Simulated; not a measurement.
# Response of TiSe to small distortions

```
CELL_PARAMETERS angstrom
3.55900 0.00000 0.00000
-1.77950 3.08218 0.00000
0.00000 0.00000 6.22000
ATOMIC_POSITIONS crystal
Ti 0.00000 0.00000 0.00000
Ti 0.00000 0.00000 0.50000
Se 0.33333 0.66667 0.25000
Se 0.66667 0.33333 0.75000
```

Atoms are numbered in the order listed.

The conventional cell has a = 3.559 Å, b = 3.559 Å, c = 6.220 Å, α = 90.00°, β = 90.00°, γ = 120.00°. Ti (atom 1) has 6 Se at 2.58 Å as nearest neighbours. Se (atom 3) is surrounded by 6 Ti at 2.58 Å.

The cell comes from COD entry 9008919, which wasn't checked; take it as a given geometry.

All numbers below come from DFT, PBEsol, all-electron LAPW, scalar-relativistic.

Settings: a Γ-centred 11×11×6 k mesh, Fermi–Dirac smearing of 0.05 eV, basis error target 0.5 meV/atom, no spin polarisation.

The unchanged cell is at -0.68 GPa.

In a metal, stresses and small energies carry noise from the k mesh.

x, y and z are the Cartesian axes of the cell as listed; fractional coordinates follow a strain, and an engineering shear is twice the off-diagonal strain component.

Question: One change gave: energy change +7 meV/atom; stress change (xx, yy, zz, yz, xz, xy) 0.24, 0.20, 0.21, 2.72, 2.73, 1.29 GPa, compression positive; change of the force on Se3 (-0.148, -0.002, -0.017) eV/Å. Which change was it?
A. equal xy, yz and zx engineering shear strains of -2 %
B. equal xy, yz and zx engineering shear strains of +1 %
C. equal xy, yz and zx engineering shear strains of -1 %
D. equal xy, yz and zx engineering shear strains of +2 %

Answer: A. For equal xy, yz and zx engineering shear strains of -1 %: energy change +2 meV/atom; stress change (xx, yy, zz, yz, xz, xy) 0.06, 0.05, 0.05, 1.34, 1.34, 0.62 GPa, compression positive; change of the force on Se3 (-0.070, -0.001, -0.004) eV/Å. For equal xy, yz and zx engineering shear strains of +1 %: energy change +2 meV/atom; stress change (xx, yy, zz, yz, xz, xy) 0.06, 0.05, 0.05, -1.29, -1.29, -0.58 GPa, compression positive; change of the force on Se3 (0.062, 0.000, -0.004) eV/Å. For equal xy, yz and zx engineering shear strains of +2 %: energy change +7 meV/atom; stress change (xx, yy, zz, yz, xz, xy) 0.23, 0.20, 0.21, -2.54, -2.54, -1.12 GPa, compression positive; change of the force on Se3 (0.118, -0.002, -0.016) eV/Å.

Time and hardware: 5 timed runs behind this (inputs of 4 atoms) needed 1.7 to 7.7 min of wall time each (median 6.5 min), on one thread of Arm Neoverse V1. Launch command: `dft run input.yaml --threads 1 --pin off --max-ram 4096MiB --backend cpu --events-out ev --progress --plain --runs-dir out`. The hosts were shared, so the times are rough. The program was a development build.
